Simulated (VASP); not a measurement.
Runs of VASP 6.6.1 on SrMg2. The structure is hexagonal, space group P6_3/mmc (No. 194). The conventional cell has a = 3.716 Å, b = 3.716 Å, c = 16.865 Å, α = 90.00°, β = 90.00°, γ = 120.00°. Sr (site symmetry -6m2) is surrounded by 6 Mg at 3.67 Å and 6 Sr at 3.72 Å. Around Mg (site symmetry 3m) lie 9 Mg at 3.28 to 3.72 Å and 3 Sr at 3.67 Å. The cell comes from a database or a generator and needn't be the stable form of this composition.

```csv
task,level,cell,cutoff (eV),smearing,gap on the mesh (eV),pressure (GPa),relaxed volume (Å³/atom),largest force (eV/Å)
relaxation of cell and atoms,BLYP,relaxed,600,fermi-dirac 0.05 eV,none,0.0,36.93,-
band structure,RPBE,as given,520,fermi-dirac 0.05 eV,-,(b),-,0.07
relaxation of cell and atoms,revPBE,relaxed,600,fermi-dirac 0.05 eV,none,0.0,34.74,-
relaxation of cell and atoms,RPBE,relaxed,600,fermi-dirac 0.05 eV,none,0.0,35.30,0.01
band structure,BLYP,as given,520,fermi-dirac 0.05 eV,-,(a),-,0.07
band structure,PW91,as given,520,fermi-dirac 0.05 eV,-,-0.3,-,0.06
band structure,revPBE,as given,520,fermi-dirac 0.05 eV,-,0.4,-,0.06
single point,PBE,as given,520,gaussian 0.011 eV,none,-0.3,-,0.06
```

Alike in all rows: potentials or basis VASP PAW PBE potentials, release 64 (Sr_sv, Mg); no spin polarisation; k mesh 8 × 8 × 2.

Task: Estimate the missing entries.

Result: (a) 0.8; (b) 0.6.

Caveats: the PAW data sets were made with another functional, which shifts forces and pressure a little (some runs).

A k mesh can miss the band edges, and the runs leave out spin-orbit coupling on Sr.

A gap of «none» marks a metal or a gap under the smearing width.

Timing: 8 timed runs behind this (inputs of 6 atoms) took 69 s to 22 min of wall time each (median 6.9 min), on one MPI rank of Intel Xeon Platinum 8488C (Sapphire Rapids). For example: PBE single point, 69 s; revPBE band structure, 4.5 min; RPBE band structure, 6.6 min; revPBE cell relaxation, 7.2 min; BLYP band structure, 8.4 min; BLYP cell relaxation, 22 min. Launch command: `mpirun -np 1 vasp_std > vasp.out`. This isn't a like-for-like benchmark. The hosts were shared, so the times are rough.
